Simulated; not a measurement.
Wanted: the native input for a run.

- Task: relaxation of cell and atoms
- Functional: PBE
- Dispersion: D4
- Potentials or basis: built-in PAW
- Cutoff: 420 eV (not typed: the program's choice for these potentials)
- k mesh: 10 × 10 × 10
- Occupations: fermi-dirac, width 0.1 eV
- Spin: no spin polarisation

Crystal: HfN.

```xyz
2
Lattice="0.0000 2.2560 2.2560 2.2560 0.0000 2.2560 2.2560 2.2560 0.0000" Properties=species:S:1:pos:R:3 pbc="T T T"
Hf   -0.0486    0.0514    0.0156
N     2.4714    2.1731    2.1692
```

The cell isn't the ideal one: atoms moved at random, drawn with an rms of 0.1 Å.

The input as run:

input.yaml

```yaml
crystal:
  lattice:
    - [0.0, 2.256, 2.256]
    - [2.256, 0.0, 2.256]
    - [2.256, 2.256, 0.0]
  atoms:
    - { symbol: Hf, position: [0.025625, -0.018719, -0.002843] }
    - { symbol: "N", position: [0.414643, 0.546878, 0.548614] }
hamiltonian:
  xc: pbe
  pseudopotentials: { kind: paw, core: large }
  dispersion: d4
kpoints:
  mp_grid: { grid: [10, 10, 10] }
scf:
  occupations: { method: fermi_dirac, width: 0.1 }
output:
  forces: true
  stress: true
relax:
  f_tol: 0.01
  max_steps: 40
  cell: { stress_tol: 0.05 }
```

Potentials or basis: built-in PAW.

Command:

```sh
$ dft run input.yaml --threads 1 --pin off --max-ram 2560MiB --backend cpu --events-out ev --progress --plain --runs-dir out
```

Results of the run:

| Item | Value |
| --- | --- |
| Relaxed volume | 11.56 Å³/atom |
| Relaxed cell | a = 3.198 Å, b = 3.198 Å, c = 3.198 Å, α = 60.00°, β = 60.00°, γ = 60.00° |
| Space group after relaxing (to 0.05 Å) | Fm-3m (No. 225) |
| Energy gained by relaxing | 289.4 meV/atom |
| Ionic steps | 8 |
| Pressure after relaxing | 0.0 GPa |

Caveat: the plane-wave basis is chosen anew once the cell has moved, so the energies of steps on either side of that aren't comparable; the pressure holds a Pulay correction of +0.5 GPa for the finite cutoff.

Run time: 2.7 min on 1 thread of Intel(R) Xeon(R) Platinum 8259CL CPU @ 2.50GHz (Skylake/Cascade Lake), on a shared host, peak memory 0.79 GiB.
